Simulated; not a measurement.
The calculation used DFT PBE, scalar-relativistic, plane waves, PAW. Settings: cutoff 420 eV, Γ-centred meshes spaced at most about 0.3 Å⁻¹, and about 0.25 Å⁻¹ or finer for metals (2π included), Gaussian smearing. No spin polarisation.

These are static total energies at zero pressure.

Compare these two cells of GaMo3, each relaxed at this level.

A.

```xyz
4
Lattice="-1.8628 1.8628 4.4737 1.8628 -1.8628 4.4737 1.8628 1.8628 -4.4737" Properties=species:S:1:pos:R:3 pbc="T T T"
Ga    0.0000    0.0000    0.0000
Mo    0.0000    0.0000    4.4737
Mo    1.8628    0.0000    2.2368
Mo    0.0000    1.8628    2.2368
```

B.

```xyz
8
Lattice="4.9646 0.0000 0.0000 0.0000 4.9646 0.0000 0.0000 0.0000 4.9646" Properties=species:S:1:pos:R:3 pbc="T T T"
Ga    0.0000    0.0000    0.0000
Ga    2.4823    2.4823    2.4823
Mo    1.2411    0.0000    2.4823
Mo    3.7234    0.0000    2.4823
Mo    0.0000    2.4823    1.2411
Mo    0.0000    2.4823    3.7234
Mo    2.4823    3.7234    0.0000
Mo    2.4823    1.2411    0.0000
```

Question: Which would you expect to be lower, and how large is the difference?

Answer: B is lower, by 261 meV/atom. A has the TiAl3 (D0_22) type, space group I4/mmm (No. 139), 15.5 Å³/atom and no gap on its mesh; B has the A15 type, space group Pm-3n (No. 223), 15.3 Å³/atom and no gap. Counting all near atoms (those within 1.25 times the shortest distance at each site; a plus sign parts nearer from farther groups), A has Ga 4+8, Mo 4+8 and B has Ga 12, Mo 2+12. In A, around Ga lie 4 Mo at 2.63 Å and 8 Mo at 2.91 Å; Mo on a site of symmetry 4/mmm has 4 Ga at 2.63 Å and 8 Mo at 2.91 Å; Mo on a site of symmetry -4m2 is surrounded by 4 Mo at 2.63 Å, 4 Ga at 2.91 Å and 4 Mo at 2.91 Å. In B, Ga is surrounded by 12 Mo at 2.78 Å; Mo has 2 Mo at 2.48 Å, 4 Ga at 2.78 Å and 8 Mo at 3.04 Å. Origin: A, invented; B, reached from a measured cell (COD), among other starts. Shaken at random and relaxed again, B came back.

Cells without such a test can be saddle points.
